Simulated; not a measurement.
## Convergence of ZrRh

```xyz
2
Lattice="3.2950 0.0000 0.0000 0.0000 3.2950 0.0000 0.0000 0.0000 3.2950" Properties=species:S:1:pos:R:3 pbc="T T T"
Zr    1.6475    1.6475    1.6475
Rh    0.0000    0.0000    0.0000
```

Atoms are numbered in the order listed.

The cell is COD entry 1523579, as deposited and not checked against the literature; nothing was relaxed.

Spin polarisation is left out, and whether a magnetic state lies lower isn't shown here.

Theory: DFT, PBE, all-electron LAPW, scalar-relativistic.

Sampling and basis: a Γ-centred 11×11×11 k mesh, Fermi–Dirac smearing of 0.05 eV, basis error target 1 meV/atom, no spin polarisation. One setting is then changed at a time.

| LAPW cutoff (eV) | free energy less the base's (meV/atom) | P (GPa) |
| --- | --- | --- |
| 227 (base) | 0.0 | 0.10 |
| 90 | ? | 1.59 |
| 120 | 25.5 | ? |
| 150 | 5.5 | 0.14 |
| 260 | -0.1 | 0.10 |

**Question.** What belongs in the row "120", column "P (GPa)"?

**Answer.** 0.32.

**Question.** What belongs in the row "90", column "free energy less the base's (meV/atom)"?

**Answer.** 144.

Run times: 5 timed runs behind this (inputs of 2 atoms) took 12 to 31 s of wall time each (median 15 s), on one thread of Arm Neoverse V1 (where recorded). Some hosts were shared, so the times are rough. The program was a development build.
